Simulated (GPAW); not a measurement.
# SiC (Moissanite 3C) (F-43m) in GPAW: single point with PBE

Aim: the single point of SiC (Moissanite 3C) with PBE.

Program: GPAW 26.7.0. These are calculated values, not measurements. Logs are shortened: lines on timing, memory, paths and dates and some standing lists are left out, and cuts for length are marked. The log counts tension as positive stress, the text compression.

**Experimental background.**

“Insight into the structural, elastic and electronic properties of a new orthorhombic 6O-SiC polytype”, 2020, pmc:7200658 quotes, for a bulk crystal of SiC: band gap 2.4 eV (indirect).

The results are compared with them further down.

### 1 The structure

It takes space group F-43m (No. 216, cubic). Conventional cell: a = 4.358 Å, b = 4.358 Å, c = 4.358 Å, α = 90.00°, β = 90.00°, γ = 90.00°. Si (site symmetry -43m) is surrounded by 4 C at 1.89 Å. C (site symmetry -43m) is surrounded by 4 Si at 1.89 Å.

### 2 Single point, PBE

run.py reads:

```python
from ase import Atoms
from ase.dft.bandgap import bandgap
from ase.io import write
from ase.units import GPa
from gpaw import GPAW, PW

atoms = Atoms(['Si', 'C'],
              cell=[[0.0, 2.179, 2.179],
                    [2.179, 0.0, 2.179],
                    [2.179, 2.179, 0.0]],
              scaled_positions=[[0.0, 0.0, 0.0],
                                [0.75, 0.75, 0.75]],
              pbc=True)

calc = GPAW(mode=PW(650),
            xc='PBE',
            kpts={'size': (8, 8, 8), 'gamma': True},
            occupations={'name': 'fermi-dirac', 'width': 0.05},
            nbands=11,
            maxiter=120,
            txt='gpaw.txt')
atoms.calc = calc
energy = atoms.get_potential_energy()
forces = atoms.get_forces()
stress = atoms.get_stress()
calc.write('gs.gpw')
write('result.traj', atoms)
print(f'Energy: {energy:.6f} eV')
print('Forces (eV/A):')
print(forces.round(4))
print('Stress (GPa):', (stress / GPa).round(3))
print('Fermi level:', round(calc.get_fermi_level(), 4), 'eV')
print(f'Gap: {bandgap(calc)[0]:.4f} eV, direct: {bandgap(calc, direct=True)[0]:.4f} eV')
```

Potentials or basis: GPAW PAW data sets (gpaw-data 1.2.1), pw.

On the command line:

```bash
OMP_NUM_THREADS=1 python run.py
```

gpaw.txt:

```text
__  _  _
 | _ |_)|_||  |
 |__||  | ||/\| - 26.7.0

Input parameters:
  mode=PW(ecut=650.0),
  kpts=MonkhorstPack(size=(8, 8, 8), gamma=True),
  maxiter=120,
  nbands=11,
  occupations=Occupations(name='fermi-dirac', width=0.05),
  xc=XC(name='PBE')

Diagonalizing LCAO Hamiltonian
Converting LCAO to pw mode

                 C

       Si

Atoms  # Å, Bohr magnetons
|   | symbol |        x |        y |        z |    initial magnetic moments |
|---|--------|----------|----------|----------|-----------------------------|
| 0 |     Si | 0.000000 | 0.000000 | 0.000000 | ( 0.0000,  0.0000,  0.0000) |
| 1 |      C | 3.268500 | 3.268500 | 3.268500 | ( 0.0000,  0.0000,  0.0000) |

Unit cell  # Å
| periodic |        x |        y |        z |  lengths |    angles |
|----------|----------|----------|----------|----------|-----------|
|      yes | 0.000000 | 2.179000 | 2.179000 | 3.081571 | 60.000000 |
|      yes | 2.179000 | 0.000000 | 2.179000 | 3.081571 | 60.000000 |
|      yes | 2.179000 | 2.179000 | 0.000000 | 3.081571 | 60.000000 |

Number of symmetries: 24
Symmetry operations  # r_c * U_cc + t_c -> r_c
|    | kind |            matrix            |
|----|------|------------------------------|
|  0 |  E   |  1, 0, 0,  0, 1, 0,  0, 0, 1 |
|  1 |  σ   |  1, 0, 0,  0, 0, 1,  0, 1, 0 |
|  2 |  σ   |  1, 0,-1,  0, 1,-1,  0, 0,-1 |
|  3 |  C3  |  1, 0,-1,  0, 0,-1,  0, 1,-1 |
|  4 |  C3  |  1,-1, 0,  0,-1, 1,  0,-1, 0 |
|  5 |  σ   |  1,-1, 0,  0,-1, 0,  0,-1, 1 |
|  6 |  σ   |  0, 1, 0,  1, 0, 0,  0, 0, 1 |
|  7 |  C3  |  0, 1, 0,  0, 0, 1,  1, 0, 0 |
|  8 |  C2  |  0, 1,-1,  1, 0,-1,  0, 0,-1 |
|  9 |  S4  |  0, 1,-1,  0, 0,-1,  1, 0,-1 |
| 10 |  C3  |  0, 0, 1,  1, 0, 0,  0, 1, 0 |
| 11 |  σ   |  0, 0, 1,  0, 1, 0,  1, 0, 0 |
| 12 |  S4  |  0, 0,-1,  1, 0,-1,  0, 1,-1 |
| 13 |  C3  |  0, 0,-1,  0, 1,-1,  1, 0,-1 |
| 14 |  S4  |  0,-1, 1,  1,-1, 0,  0,-1, 0 |
| 15 |  C2  |  0,-1, 1,  0,-1, 0,  1,-1, 0 |
| 16 |  C3  |  0,-1, 0,  1,-1, 0,  0,-1, 1 |
| 17 |  S4  |  0,-1, 0,  0,-1, 1,  1,-1, 0 |
| 18 |  S4  | -1, 1, 0, -1, 0, 1, -1, 0, 0 |
| 19 |  C3  | -1, 1, 0, -1, 0, 0, -1, 0, 1 |
| 20 |  C3  | -1, 0, 1, -1, 1, 0, -1, 0, 0 |
| 21 |  S4  | -1, 0, 1, -1, 0, 0, -1, 1, 0 |
| 22 |  σ   | -1, 0, 0, -1, 1, 0, -1, 0, 1 |
| 23 |  C2  | -1, 0, 0, -1, 0, 1, -1, 1, 0 |

BZ-sampling:
  Number of BZ points: 512
  Number of IBZ points: 29

  Monkhorst-Pack size: [8, 8, 8]
  Monkhorst-Pack shift: [0.0625, 0.0625, 0.0625]

K-points  # in reciprocal-cell coordinates
|     |                                coordinates |     weight |
|-----|--------------------------------------------|------------|
|   0 | (  0.00000000,   0.00000000,   0.00000000) | 0.00195312 |
|   1 | (  0.12500000,   0.12500000,   0.00000000) | 0.01171875 |
|   2 | (  0.12500000,   0.12500000,   0.12500000) | 0.01562500 |
|   3 | (  0.25000000,   0.12500000,   0.12500000) | 0.02343750 |
|   4 | (  0.25000000,   0.25000000,   0.00000000) | 0.01171875 |
|   5 | (  0.25000000,   0.25000000,   0.12500000) | 0.04687500 |
|   6 | (  0.25000000,   0.25000000,   0.25000000) | 0.01562500 |
|   7 | (  0.37500000,   0.25000000,  -0.37500000) | 0.04687500 |
|   8 | (  0.37500000,   0.25000000,   0.12500000) | 0.04687500 |
|   9 | (  0.37500000,   0.25000000,   0.25000000) | 0.04687500 |
| ... |                                            |            |
|  28 | (  0.50000000,   0.50000000,   0.50000000) | 0.00781250 |

Plane wave coefficients: 791
Cutoff: 650.0 eV

Spin-components: 1 (collinear spins)
Bands:           11
Projectors:      10
Spin-degeneracy: 2
Datatype:        complex128

Parallelization:
  kpt:    1
  domain: 1
  band:   1

Density:
  Valence electrons: 8.0
  Components: 1
  Grid points: [20 20 20]
  Charge: 0.0  # |e|

Potential:
  Grid points: [20 20 20]

species:
  Si:
    name:    Silicon
    Z:       14.0
    valence: 4
    core:    10
    charge:  0.0  # [|e|]
    compensation charges:
      type: gauss
      rc: 0.33  # [Å]
      lmax: 2
    cutoffs:
      filter: 1.86  # [Å]
      core: 2.06  # [Å]
    projectors
    | kind |    occ | energy [eV] | rcut [Å] |
    |------|--------|-------------|----------|
    |   3s |  2.000 |     -10.812 |    1.058 |
    |   3p |  2.000 |      -4.081 |    1.058 |
    |    s |        |      16.399 |    1.058 |
    |    p |        |      23.130 |    1.058 |
    |    d |        |       0.000 |    1.058 |

    Using partial waves for Si as LCAO basis

  C:
    name:    Carbon
    Z:       6.0
    valence: 4
    core:    2
    charge:  0.0  # [|e|]
    compensation charges:
      type: gauss
      rc: 0.20  # [Å]
      lmax: 2
    cutoffs:
      filter: 1.14  # [Å]
      core: 1.14  # [Å]
    projectors
    | kind |    occ | energy [eV] | rcut [Å] |
    |------|--------|-------------|----------|
    |   2s |  2.000 |     -13.751 |    0.635 |
    |   2p |  2.000 |      -5.284 |    0.635 |
    |    s |        |      13.461 |    0.635 |
    |    p |        |      21.927 |    0.635 |
    |    d |        |       0.000 |    0.635 |

    Using partial waves for C as LCAO basis

Reference energy: -8913.972366  # eV

eigensolver:
  PPCG
  Converge bands: occupied
  niter=2

density mixing:
  MSR1-Mixer
  Pratt-step length: 0.05
  Maximum mixing coefficient: 0.75
  Old densities: 10
  SVD Regularization: 0.005
  Good broyden scale: 1.0
  Trust region scale: 1.0
  Backstep threshold: 4.0
  History deletion threshold: 6.0
  Fourier metric: weight=20.0, sigma=0.015

occupation numbers:
  Fermi-Dirac:
    width: 0.0500  # eV

poisson solver:
  ecut: 5200.0  # eV

xc functional:
  name: PBE with 2 nearest neighbor stencil

convergence criteria:
- Maximum [total energy] change in last 3 cyles: 0.0005 eV / valence electron
- Maximum integral of absolute [dens]ity change: 0.0001 electrons / valence electron
- Maximum integral of absolute [eigenst]ate change: 4e-08 eV^2 / valence electron
maximum number of iterations: 120

SCF iterations
|iter     | |      energy | eigst |  dens |
|---------|-|-------------|-------|-------|
|iter:   1| |  -16.589953 | -0.15 |       |
|iter:   2| |  -16.214138 | -2.44 | -0.56 |
|iter:   3| |  -14.962811 | -0.96 | -0.61 |
|iter:   4| |  -14.968443 | -2.93 | -1.32 |
|iter:   5| |  -14.971744 | -3.49 | -1.69 |
|iter:   6| |  -14.971811c| -5.47 | -2.68 |
|iter:   7| |  -14.971816c| -6.66 | -3.26 |
|iter:   8| |  -14.971816c| -8.29c| -4.13c|

Converged in 8 steps
Energy contributions relative to reference atoms: (reference = -8913.972366)

Energy contributions:
  Kinetic:          16.264070
  Coulomb:         -13.695056
  Zero:             -0.016479
  External:          0.000000
  Xc:              -17.524352
  Entropy:          -0.000000
  Spinorbit:         0.000000
  ----------------------------
  Free energy:     -14.971816
  Extrapolated:    -14.971816

dipole moment: (-8.055414, -8.055414, -8.055414)  # |e|*Ang

Fermi level: 8.931
Eigenvalues  # (at kpt = [0.000, 0.000, 0.000])
| band index |      eig [eV] | occ [0-2] |
|------------|---------------|-----------|
|          0 |        -7.164 |     2.000 |
|          1 |         8.250 |     2.000 |
|          2 |         8.250 |     2.000 |
|          3 |         8.250 |     2.000 |
|          4 |        14.511 |     0.000 |
|          5 |        15.550 |     0.000 |
|          6 |        15.550 |     0.000 |
|          7 |        15.550 |     0.000 |
|          8 |        22.762 |     0.000 |
|          9 |        22.762 |     0.000 |
|         10 |        24.741 |     0.000 |

Gap: 1.349 eV
Transition (v -> c):
  (s=0, k=0, n=3, [0.00, 0.00, 0.00]) -> (s=0, k=24, n=4, [0.50, 0.50, 0.00])
Direct/indirect transitions are different
Direct gap: 4.542 eV
Transition at: (s=0, k=24, n=3, [0.50, 0.50, 0.00])

Forces  # eV/Ang
|       x |        y |        z |
|---------|----------|----------|
| 0.00000 | -0.00000 | -0.00000 |  # Si   0
| 0.00000 | -0.00000 |  0.00000 |  # C    1

Stress tensor  # eV/Ang^3
|         x |         y |         z |
|-----------|-----------|-----------|
| -0.029122 |  0.000000 |  0.000000 |
|  0.000000 | -0.029122 | -0.000000 |
|  0.000000 | -0.000000 | -0.029122 |

# Writing to gs.gpw (mode='')
```

Wall time 5.9 s (1 thread of Arm Neoverse V1, shared host); peak memory 0.13 GiB.

What came out:

```
Free energy            : -14.9718 eV
Pressure               : 4.7 GPa
Band gap on the k mesh : 1.35 eV, indirect (least direct gap 4.54 eV)
```

Levels at points of the mesh, in eV from the valence-band top:
| k point | band 2 | band 3 | band 4 | band 5 | band 6 | band 7 |
| --- | --- | --- | --- | --- | --- | --- |
| (0.00, 0.00, 0.00) | 0.00 | 0.00 | 0.00 | 6.26 | 7.30 | 7.30 |
| (0.50, 0.50, 0.00) | -7.80 | -3.19 | -3.19 | 1.35 | 4.31 | 14.03 |
| (0.50, 0.50, 0.50) | -8.55 | -1.05 | -1.05 | 5.43 | 7.22 | 7.22 |

Caveat: the cutoff is short for stress and forces, so pressures can be off by a GPa or more.

### 3 How close it comes

Step 2. Against the measured gap of SiC, 2.4 eV (indirect; quoted in “Insight into the structural, elastic and electronic properties of a new orthorhombic 6O-SiC polytype”, 2020, pmc:7200658), the calculated 1.35 eV is off by -1.05 eV. The value is that of PBE on a finite k mesh, which can miss the band edges, without temperature or zero-point motion. Semilocal functionals fall short of measured gaps as a rule.
